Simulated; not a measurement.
HfS2: the effect of functional

HfS2:

```xyz
3
Lattice="3.6638 0.0000 0.0000 -1.8319 3.1729 0.0000 0.0000 0.0000 6.0957" Properties=species:S:1:pos:R:3 pbc="T T T"
Hf    0.0000    0.0000    0.0000
S     0.0000    2.1153    1.4389
S     1.8319    1.0576    4.6568
```

The cell is a database's computed one.

The cell isn't the ideal one: volume scaled by 1.02.

Alike in all runs:

* Program: an electronic-structure code
* Task: single point
* Potentials or basis: all-electron LAPW, scalar-relativistic
* Cutoff: 230 eV (chosen from the basis error)
* Basis error allowed: 0.002 eV/atom
* k mesh: 8 × 8 × 5
* Occupations: fermi-dirac, width 0.05 eV
* Spin: no spin polarisation

```csv
functional,gap on the mesh (eV),pressure (GPa),largest force (eV/Å)
LDA,?,?,?
PBEsol,1.14,-3.2,0.24
r2SCAN,1.54,-1.2,0.17
```

What does the run with functional LDA give?

gap on the mesh 1.06 eV; pressure -5.5 GPa; largest force 0.43 eV/Å.

Caveats: spin-orbit coupling is left out, which moves the levels of the heavy elements; an odd mesh through Γ misses points on the zone boundary, where band edges often lie; this functional lacks dispersion, which binds the layers, so the pressure and a relaxed spacing across them are unreliable (some runs).

Runs at the PBE level aren't shown here.

Wall time of the runs with 3 atoms in the input: LDA single point, 3.7 s; PBEsol single point, 3.8 s; r2SCAN single point, 4.7 s. They ran on 2 threads of AMD EPYC 9R45 (Zen 5). The times give a sense of scale, and aren't a controlled comparison. The hosts were shared, and the program was a development build.
